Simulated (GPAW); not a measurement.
# Mo2C (P-3m1) in GPAW: notebook

The runs below take Mo2C through band structure, single point, with r2SCAN, TB-mBJ.

Program: GPAW 26.7.0. These are calculated values, not measurements. Logs are shortened: lines on timing, memory, paths and dates and some standing lists are left out, and cuts for length are marked. The log counts tension as positive stress, the text compression.

## (1) The crystal as given

The structure is trigonal, space group P-3m1 (No. 164). The conventional cell has a = 3.056 Å, b = 3.056 Å, c = 4.639 Å, α = 90.00°, β = 90.00°, γ = 120.00°. Mo (site symmetry 3m) is surrounded by 3 C at 2.11 Å. C (site symmetry -3m) is surrounded by 6 Mo at 2.11 Å.

The cell comes from a database or a generator and needn't be the stable form of this composition.

## (2) Band structure, r2SCAN

File run.py:

```python
from ase import Atoms
from ase.dft.bandgap import bandgap
from ase.io import write
from ase.units import GPa
from gpaw import GPAW, PW

atoms = Atoms(['Mo', 'Mo', 'C'],
              cell=[[3.0560497016, 0.0, 0.0],
                    [-1.5280248508, 2.6466166768, 0.0],
                    [0.0, 0.0, 4.63895685]],
              scaled_positions=[[0.6666666667, 0.3333333333, 0.75023157],
                                [0.3333333333, 0.6666666667, 0.24976843],
                                [0.0, 0.0, 0.5]],
              pbc=True)

calc = GPAW(mode=PW(800),
            xc='MGGA_X_R2SCAN+MGGA_C_R2SCAN',
            kpts={'size': (8, 8, 5), 'gamma': True},
            occupations={'name': 'fermi-dirac', 'width': 0.05},
            nbands=30,
            convergence={'density': 1e-05, 'energy': 1e-05},
            maxiter=150,
            txt='gpaw.txt')
atoms.calc = calc
energy = atoms.get_potential_energy()
forces = atoms.get_forces()
stress = atoms.get_stress()
calc.write('gs.gpw')
write('result.traj', atoms)
print(f'Energy: {energy:.6f} eV')
print('Forces (eV/A):')
print(forces.round(4))
print('Stress (GPa):', (stress / GPa).round(3))
print('Fermi level:', round(calc.get_fermi_level(), 4), 'eV')
print(f'Gap: {bandgap(calc)[0]:.4f} eV, direct: {bandgap(calc, direct=True)[0]:.4f} eV')

path = atoms.cell.bandpath('GMKGALHA,LM,KH', npoints=100, eps=1e-4)
bs_calc = calc.fixed_density(kpts=path, symmetry='off', nbands=43,
                             convergence={'bands': 'CBM+6.0', 'eigenstates': 1e-6}, txt='bands.txt')
bs = bs_calc.band_structure()
bs.write('bs.json')
print(f'Gap on the path: {bandgap(bs_calc)[0]:.4f} eV')
```

Potentials or basis: GPAW PAW data sets (gpaw-data 1.2.1), pw.

Started as:

```console
> OMP_NUM_THREADS=1 python run.py
```

gpaw.txt:

```text
__  _  _
 | _ |_)|_||  |
 |__||  | ||/\| - 26.7.0

Input parameters:
  mode=PW(ecut=800.0),
  convergence={'density': 1e-05, 'energy': 1e-05},
  kpts=MonkhorstPack(size=(8, 8, 5), gamma=True),
  maxiter=150,
  nbands=30,
  occupations=Occupations(name='fermi-dirac', width=0.05),
  xc=XC(name='MGGA_X_R2SCAN+MGGA_C_R2SCAN')

Diagonalizing LCAO Hamiltonian
Converting LCAO to pw mode

            Mo

       C Mo

Atoms  # Å, Bohr magnetons
|   | symbol |         x |        y |        z |    initial magnetic moments |
|---|--------|-----------|----------|----------|-----------------------------|
| 0 |     Mo |  1.528025 | 0.882206 | 3.480292 | ( 0.0000,  0.0000,  0.0000) |
| 1 |     Mo | -0.000000 | 1.764411 | 1.158665 | ( 0.0000,  0.0000,  0.0000) |
| 2 |      C |  0.000000 | 0.000000 | 2.319478 | ( 0.0000,  0.0000,  0.0000) |

Unit cell  # Å
| periodic |         x |        y |        z |  lengths |     angles |
|----------|-----------|----------|----------|----------|------------|
|      yes |  3.056050 | 0.000000 | 0.000000 | 3.056050 |  90.000000 |
|      yes | -1.528025 | 2.646617 | 0.000000 | 3.056050 |  90.000000 |
|      yes |  0.000000 | 0.000000 | 4.638957 | 4.638957 | 120.000000 |

Number of symmetries: 12
Symmetry operations  # r_c * U_cc + t_c -> r_c
|    | kind |            matrix            |
|----|------|------------------------------|
|  0 |  σ   |  1, 1, 0,  0,-1, 0,  0, 0, 1 |
|  1 |  S6  |  1, 1, 0, -1, 0, 0,  0, 0,-1 |
|  2 |  E   |  1, 0, 0,  0, 1, 0,  0, 0, 1 |
|  3 |  C2  |  1, 0, 0, -1,-1, 0,  0, 0,-1 |
|  4 |  C2  |  0, 1, 0,  1, 0, 0,  0, 0,-1 |
|  5 |  C3  |  0, 1, 0, -1,-1, 0,  0, 0, 1 |
|  6 |  S6  |  0,-1, 0,  1, 1, 0,  0, 0,-1 |
|  7 |  σ   |  0,-1, 0, -1, 0, 0,  0, 0, 1 |
|  8 |  σ   | -1, 0, 0,  1, 1, 0,  0, 0, 1 |
|  9 |  i   | -1, 0, 0,  0,-1, 0,  0, 0,-1 |
| 10 |  C3  | -1,-1, 0,  1, 0, 0,  0, 0, 1 |
| 11 |  C2  | -1,-1, 0,  0, 1, 0,  0, 0,-1 |

BZ-sampling:
  Number of BZ points: 320
  Number of IBZ points: 40

  Monkhorst-Pack size: [8, 8, 5]
  Monkhorst-Pack shift: [0.0625, 0.0625, 0.0]

K-points  # in reciprocal-cell coordinates
|     |                                coordinates |     weight |
|-----|--------------------------------------------|------------|
|   0 | (  0.00000000,   0.00000000,   0.00000000) | 0.00312500 |
|   1 | (  0.00000000,   0.00000000,   0.20000000) | 0.00625000 |
|   2 | (  0.00000000,   0.00000000,   0.40000000) | 0.00625000 |
|   3 | (  0.12500000,   0.00000000,  -0.40000000) | 0.01875000 |
|   4 | (  0.12500000,   0.00000000,  -0.20000000) | 0.01875000 |
|   5 | (  0.12500000,   0.00000000,   0.00000000) | 0.01875000 |
|   6 | (  0.12500000,   0.00000000,   0.20000000) | 0.01875000 |
|   7 | (  0.12500000,   0.00000000,   0.40000000) | 0.01875000 |
|   8 | (  0.25000000,  -0.12500000,   0.00000000) | 0.01875000 |
|   9 | (  0.25000000,  -0.12500000,   0.20000000) | 0.03750000 |
| ... |                                            |            |
|  39 | (  0.50000000,   0.50000000,   0.40000000) | 0.01875000 |

Plane wave coefficients: 1945
Cutoff: 800.0 eV

Spin-components: 1 (collinear spins)
Bands:           30
Projectors:      17
Spin-degeneracy: 2
Datatype:        complex128

Parallelization:
  kpt:    1
  domain: 1
  band:   1

Density:
  Valence electrons: 32.0
  Components: 1
  Grid points: [20 20 32]
  Charge: 0.0  # |e|

Potential:
  Grid points: [20 20 32]

species:
  Mo:
    name:    Molybdenum
    Z:       42.0
    valence: 14
    core:    28
    charge:  0.0  # [|e|]
    compensation charges:
      type: gauss
      rc: 0.38  # [Å]
      lmax: 2
    cutoffs:
      filter: 2.16  # [Å]
      core: 1.42  # [Å]
    projectors
    | kind |    occ | energy [eV] | rcut [Å] |
    |------|--------|-------------|----------|
    |   4s |  2.000 |     -64.307 |    1.238 |
    |   5s |  1.000 |      -4.084 |    1.238 |
    |   4p |  6.000 |     -38.491 |    1.296 |
    |   5p |  0.000 |      -1.044 |    1.296 |
    |   4d |  5.000 |      -3.754 |    1.296 |
    |    d |        |      23.458 |    1.296 |

    Using partial waves for Mo as LCAO basis

  C:
    name:    Carbon
    Z:       6.0
    valence: 4
    core:    2
    charge:  0.0  # [|e|]
    compensation charges:
      type: gauss
      rc: 0.20  # [Å]
      lmax: 2
    cutoffs:
      filter: 1.14  # [Å]
      core: 1.14  # [Å]
    projectors
    | kind |    occ | energy [eV] | rcut [Å] |
    |------|--------|-------------|----------|
    |   2s |  2.000 |     -13.751 |    0.635 |
    |   2p |  2.000 |      -5.284 |    0.635 |
    |    s |        |      13.461 |    0.635 |
    |    p |        |      21.927 |    0.635 |
    |    d |        |       0.000 |    0.635 |

    Using partial waves for C as LCAO basis

Reference energy: -221295.773379  # eV

eigensolver:
  PPCG
  Converge bands: occupied
  niter=2

density mixing:
  MSR1-Mixer
  Pratt-step length: 0.05
  Maximum mixing coefficient: 0.75
  Old densities: 10
  SVD Regularization: 0.005
  Good broyden scale: 1.0
  Trust region scale: 1.0
  Backstep threshold: 4.0
  History deletion threshold: 6.0
  Fourier metric: weight=20.0, sigma=0.015

occupation numbers:
  Fermi-Dirac:
    width: 0.0500  # eV

poisson solver:
  ecut: 6400.0  # eV

xc functional:
  name: MGGA_X_R2SCAN+MGGA_C_R2SCAN with 2 nearest neighbor stencil

convergence criteria:
- Maximum integral of absolute [dens]ity change: 1e-05 electrons / valence electron
- Maximum [total energy] change in last 3 cyles: 1e-05 eV / valence electron
- Maximum integral of absolute [eigenst]ate change: 4e-08 eV^2 / valence electron
maximum number of iterations: 150

SCF iterations
|iter     | |      energy | eigst |  dens |
|---------|-|-------------|-------|-------|
|iter:   1| |  -69.501025 | +0.53 |       |
|iter:   2| |  -58.741020 | -1.23 | -0.88 |
|iter:   3| |  -56.180541 | -0.81 | -0.94 |
|iter:   4| |  -56.054739 | -1.66 | -1.52 |
|iter:   5| |  -56.038283 | -2.54 | -1.82 |
|iter:   6| |  -56.048744 | -3.03 | -2.13 |
|iter:   7| |  -56.050462 | -4.08 | -2.58 |
|iter:   8| |  -56.050466 | -5.59 | -3.58 |
|iter:   9| |  -56.050467c| -6.77 | -4.10 |
|iter:  10| |  -56.050467c| -8.02c| -4.79 |
|iter:  11| |  -56.050467c| -8.66c| -5.48c|

Converged in 11 steps
Energy contributions relative to reference atoms: (reference = -221295.773379)

Energy contributions:
  Kinetic:         -28.404568
  Coulomb:          16.586684
  Zero:             -0.637517
  External:          0.000000
  Xc:              -43.588054
  Entropy:          -0.014022
  Spinorbit:         0.000000
  ----------------------------
  Free energy:     -56.057478
  Extrapolated:    -56.050467

dipole moment: (-3.039714, -5.264939, 0.000002)  # |e|*Ang

Fermi level: 13.357
Eigenvalues  # (at kpt = [0.000, 0.000, 0.000])
| band index |      eig [eV] | occ [0-2] |
|------------|---------------|-----------|
|          0 |       -50.292 |     2.000 |
|        ... |               |           |
|         10 |         8.087 |     2.000 |
|         11 |         8.087 |     2.000 |
|         12 |        10.632 |     2.000 |
|         13 |        12.097 |     2.000 |
|         14 |        12.108 |     2.000 |
|         15 |        12.108 |     2.000 |
[... 8 lines left out ...]
|         24 |        25.323 |     0.000 |
|         25 |        28.407 |     0.000 |
|        ... |               |           |
|         29 |        35.014 |     0.000 |

No gap
No difference between direct/indirect transitions

Forces  # eV/Ang
|        x |       y |        z |
|----------|---------|----------|
| -0.00000 | 0.00000 | -0.02824 |  # Mo   0
|  0.00000 | 0.00000 |  0.02824 |  # Mo   1
|  0.00000 | 0.00000 |  0.00000 |  # C    2

Stress tensor  # eV/Ang^3
|         x |         y |         z |
|-----------|-----------|-----------|
| -0.001086 |  0.000000 |  0.000000 |
|  0.000000 | -0.001086 | -0.000000 |
|  0.000000 | -0.000000 |  0.008745 |

# Writing to gs.gpw (mode='')
```

Run time: 3.9 min. Hardware: 1 thread of Arm Neoverse V1, shared host; peak memory 0.52 GiB.

What came out:

- Free energy: -56.0575 eV
- Pressure: -0.4 GPa
- Largest force: 0.028 eV/Å
- Band gap along the path: none (metal or under the smearing width)

Forces on the atoms (eV/Å):
```
Mo   0.000  0.000 -0.028
Mo   0.000  0.000  0.028
C    0.000  0.000  0.000
```

Levels at the corners of the path, in eV from the Fermi level:
| point | band 13 | band 14 | band 15 | band 16 | band 17 | band 18 | band 19 | band 20 |
| --- | --- | --- | --- | --- | --- | --- | --- | --- |
| Γ | -2.72 | -1.26 | -1.25 | -1.25 | -1.10 | -1.10 | 0.61 | 0.61 |
| M | -4.91 | -2.84 | -1.35 | 1.23 | 1.99 | 2.63 | 2.66 | 3.00 |
| K | -3.84 | -3.18 | -3.18 | 1.61 | 1.61 | 1.94 | 2.07 | 2.07 |
| Γ | -2.72 | -1.26 | -1.25 | -1.25 | -1.10 | -1.10 | 0.61 | 0.61 |
| A | -2.70 | -2.16 | -2.09 | -2.09 | 0.71 | 0.71 | 1.40 | 1.40 |
| L | -3.66 | -1.99 | -1.61 | -0.44 | 0.72 | 1.60 | 2.12 | 2.74 |
| H | -2.67 | -2.27 | -2.27 | -0.46 | 0.50 | 0.50 | 3.34 | 3.34 |
| A | -2.70 | -2.16 | -2.09 | -2.09 | 0.71 | 0.71 | 1.40 | 1.40 |
| L | -3.66 | -1.99 | -1.61 | -0.44 | 0.72 | 1.60 | 2.12 | 2.74 |
| M | -4.91 | -2.84 | -1.35 | 1.23 | 1.99 | 2.63 | 2.66 | 3.00 |
| K | -3.84 | -3.18 | -3.18 | 1.61 | 1.61 | 1.94 | 2.07 | 2.07 |
| H | -2.67 | -2.27 | -2.27 | -0.46 | 0.50 | 0.50 | 3.34 | 3.34 |

Caveat: the PAW data sets were made with another functional, which shifts forces and pressure a little.

## (3) Single point, TB-mBJ

File run.py:

```python
from ase import Atoms
from ase.dft.bandgap import bandgap
from ase.io import write
from gpaw import GPAW, PW

atoms = Atoms(['Mo', 'Mo', 'C'],
              cell=[[3.0560497016, 0.0, 0.0],
                    [-1.5280248508, 2.6466166768, 0.0],
                    [0.0, 0.0, 4.63895685]],
              scaled_positions=[[0.6666666667, 0.3333333333, 0.75023157],
                                [0.3333333333, 0.6666666667, 0.24976843],
                                [0.0, 0.0, 0.5]],
              pbc=True)

calc = GPAW(mode=PW(800),
            xc='TB09',
            kpts={'size': (8, 8, 6), 'gamma': True},
            occupations={'name': 'fermi-dirac', 'width': 0.05},
            nbands=30,
            convergence={'density': 1e-05, 'energy': 1e-05},
            eigensolver='cg',
            maxiter=150,
            txt='gpaw.txt')
atoms.calc = calc
energy = atoms.get_potential_energy()
calc.write('gs.gpw')
write('result.traj', atoms)
print('Fermi level:', round(calc.get_fermi_level(), 4), 'eV')
print(f'Gap: {bandgap(calc)[0]:.4f} eV, direct: {bandgap(calc, direct=True)[0]:.4f} eV')
```

Potentials or basis: GPAW PAW data sets for LDA (gpaw-data 1.2.1), pw.

Started as:

```console
> OMP_NUM_THREADS=1 python run.py
```

gpaw.txt:

```text
___ ___ ___ _ _ _
 |   |   |_  | | | |
 | | | | | . | | | |
 |__ |  _|___|_____|  26.7.0
 |___|_|

Input parameters:
  convergence: {density: 1e-05,
                energy: 1e-05}
  eigensolver: cg
  kpts: {gamma: True,
         size: (8, 8, 6)}
  maxiter: 150
  mode: {ecut: 800.0,
         name: pw}
  nbands: 30
  occupations: {name: fermi-dirac,
                width: 0.05}
  xc: TB09

System changes: positions, numbers, cell, pbc, initial_charges, initial_magmoms

Initialize ...

species:
  Mo:
    name:    Molybdenum
    Z:       42.0
    valence: 14
    core:    28
    charge:  0.0  # [|e|]
    compensation charges:
      type: gauss
      rc: 0.38  # [Å]
      lmax: 2
    cutoffs:
      filter: 2.16  # [Å]
      core: 1.42  # [Å]
    projectors
    | kind |    occ | energy [eV] | rcut [Å] |
    |------|--------|-------------|----------|
    |   4s |  2.000 |     -64.384 |    1.238 |
    |   5s |  1.000 |      -4.319 |    1.238 |
    |   4p |  6.000 |     -38.595 |    1.296 |
    |   5p |  0.000 |      -1.161 |    1.296 |
    |   4d |  5.000 |      -3.933 |    1.296 |
    |    d |        |      23.278 |    1.296 |

    Using partial waves for Mo as LCAO basis

  C:
    name:    Carbon
    Z:       6.0
    valence: 4
    core:    2
    charge:  0.0  # [|e|]
    compensation charges:
      type: gauss
      rc: 0.20  # [Å]
      lmax: 2
    cutoffs:
      filter: 1.14  # [Å]
      core: 1.14  # [Å]
    projectors
    | kind |    occ | energy [eV] | rcut [Å] |
    |------|--------|-------------|----------|
    |   2s |  2.000 |     -13.639 |    0.635 |
    |   2p |  2.000 |      -5.414 |    0.635 |
    |    s |        |      13.573 |    0.635 |
    |    p |        |      21.797 |    0.635 |
    |    d |        |       0.000 |    0.635 |

    Using partial waves for C as LCAO basis

Reference energy: -221058.428613  # eV

Spin-paired calculation

Convergence criteria:
 Maximum [total energy] change in last 3 cyles: 1e-05 eV / valence electron
 Maximum integral of absolute [dens]ity change: 1e-05 electrons / valence electron
 Maximum integral of absolute [eigenst]ate change: 4e-08 eV^2 / valence electron
 Maximum number of scf [iter]ations: 150
 (Square brackets indicate name in SCF output, whereas a 'c' in
 the SCF output indicates the quantity has converged.)

Symmetries present (total): 12

  ( 1  1  0)  ( 1  1  0)  ( 1  0  0)  ( 1  0  0)  ( 0  1  0)  ( 0  1  0)
  ( 0 -1  0)  (-1  0  0)  ( 0  1  0)  (-1 -1  0)  ( 1  0  0)  (-1 -1  0)
  ( 0  0  1)  ( 0  0 -1)  ( 0  0  1)  ( 0  0 -1)  ( 0  0 -1)  ( 0  0  1)

  ( 0 -1  0)  ( 0 -1  0)  (-1  0  0)  (-1  0  0)  (-1 -1  0)  (-1 -1  0)
  ( 1  1  0)  (-1  0  0)  ( 1  1  0)  ( 0 -1  0)  ( 1  0  0)  ( 0  1  0)
  ( 0  0 -1)  ( 0  0  1)  ( 0  0  1)  ( 0  0 -1)  ( 0  0  1)  ( 0  0 -1)

384 k-points: 8 x 8 x 6 Monkhorst-Pack grid + [1/16,1/16,1/12]
50 k-points in the irreducible part of the Brillouin zone
       k-points in crystal coordinates                weights
   0:     0.00000000    0.00000000    0.00000000          1/384
   1:     0.00000000    0.00000000    0.16666667          2/384
   2:     0.00000000    0.00000000    0.33333333          2/384
   3:     0.00000000    0.00000000    0.50000000          1/384
   4:     0.12500000    0.00000000   -0.33333333          6/384
   5:     0.12500000    0.00000000   -0.16666667          6/384
   6:     0.12500000    0.00000000    0.00000000          6/384
   7:     0.12500000    0.00000000    0.16666667          6/384
   8:     0.12500000    0.00000000    0.33333333          6/384
   9:     0.12500000    0.00000000    0.50000000          6/384
          ...
  49:     0.50000000    0.50000000    0.50000000          3/384

Wave functions: Plane wave expansion
  Cutoff energy: 800.000 eV
  Number of coefficients (min, max): 1894, 1945
  Pulay-stress correction: 0.000000 eV/Ang^3 (de/decut=0.000000)
  Using FFTW library
  ScaLapack parameters: grid=1x1, blocksize=None
  Wavefunction extrapolation:
    Improved wavefunction reuse through dual PAW basis

Occupation numbers: Fermi-Dirac:
  width: 0.0500  # eV

Eigensolver
   CG(niter=4, rtol=3.0e-01)

Densities:
  Coarse grid: 20*20*32 grid
  Fine grid: 40*40*64 grid
  Total Charge: 0.000000

Density mixing:
  Method: separate
  Backend: msr1
  Linear mixing parameter: 0.05
  old densities: 10
  Width of damping distribution: 1.1
  Damping of long wavelength oscillations: 20

Hamiltonian:
  XC and Coulomb potentials evaluated on a 40*40*64 grid
  Using the TB09 Exchange-Correlation functional
  External potential:
    NoExternalPotential

XC parameters: TB09 with 2 nearest neighbor stencil

Number of atoms: 3
Number of atomic orbitals: 30
Number of bands in calculation: 30
Number of valence electrons: 32
Bands to converge: occupied

... initialized

Initializing position-dependent things.

Density initialized from atomic densities
Creating initial wave functions:
  30 bands from LCAO basis set

            Mo

       C Mo

Atomic positions and initial magnetic moments

Positions:
   0 Mo     1.528025    0.882206    3.480292    ( 0.0000,  0.0000,  0.0000)
   1 Mo    -0.000000    1.764411    1.158665    ( 0.0000,  0.0000,  0.0000)
   2 C      0.000000    0.000000    2.319478    ( 0.0000,  0.0000,  0.0000)

Unit cell:
           periodic     x           y           z      points  spacing
  1. axis:    yes    3.056050    0.000000    0.000000    20     0.1323
  2. axis:    yes   -1.528025    2.646617    0.000000    20     0.1323
  3. axis:    yes    0.000000    0.000000    4.638957    32     0.1450

  Lengths:   3.056050   3.056050   4.638957
  Angles:   90.000000  90.000000 120.000000

Effective grid spacing dv^(1/3) = 0.1431

iter:   1  6588.897008
iter:   2  6603.860201   +2.13  -1.02
iter:   3  6602.115528   +0.74  -1.30
iter:   4  6601.754090   +0.09  -1.33
iter:   5  6601.200451   +0.01  -1.50
iter:   6  6601.928760   -0.99  -1.92
iter:   7  6602.111902   -0.60  -1.94
iter:   8  6603.686598   -0.69  -1.95
iter:   9  6603.622435   -1.29  -1.97
iter:  10  6603.861543   -1.76  -2.42
iter:  11  6603.928588   -1.93  -2.34
[... 10 lines left out ...]
iter:  22  6604.803469   -4.23  -3.25
iter:  23  6604.792106   -4.29  -3.39
iter:  24  6604.806442   -4.35  -3.43
iter:  25  6604.800695   -4.50  -3.52
iter:  26  6604.802102   -4.66  -3.71
iter:  27  6604.801721   -5.02  -3.99
iter:  28  6604.802110   -5.46  -4.14
iter:  29  6604.801911   -5.94  -4.45
iter:  30  6604.802366   -6.27  -4.46
iter:  31  6604.802145   -6.58  -4.73
iter:  32  6604.802449c  -6.85  -4.74
iter:  33  6604.802329c  -7.16  -5.04c
iter:  34  6604.802436c  -7.48c -5.07c

Converged after 34 iterations.

Dipole moment: (0.000000, -0.000000, 0.000000) |e|*Ang

Energy contributions relative to reference atoms: (reference = -221058.428613)

Kinetic:         -9.549974
Potential:       -0.139044
External:        +0.000000
XC:            +6615.376284
Entropy (-ST):   -0.011851
Local:           -0.878905
SIC:             +0.000000
--------------------------
Free energy:   +6604.796511
Extrapolated:  +6604.802436

Showing only first 2 kpts
 Kpt  Band  Eigenvalues  Occupancy
  0    14     11.94612    2.00000
  0    15     11.96626    2.00000
  0    16     12.09558    2.00000
  0    17     12.09569    2.00000

  1    14     11.72466    2.00000
  1    15     11.72469    2.00000
  1    16     12.37930    2.00000
  1    17     12.37941    2.00000

Fermi level: 13.17822

No gap
No difference between direct/indirect transitions
Writing to gs.gpw (mode='')
```

It took 2.9 min on 1 thread of Arm Neoverse V1, shared host; peak memory 0.34 GiB.

Results:

```
Band gap on the k mesh : none (metal or under the smearing width)
```

Caveat: a model potential gives levels but no total energy; the PAW data sets were made with another functional, which shifts forces and pressure a little.
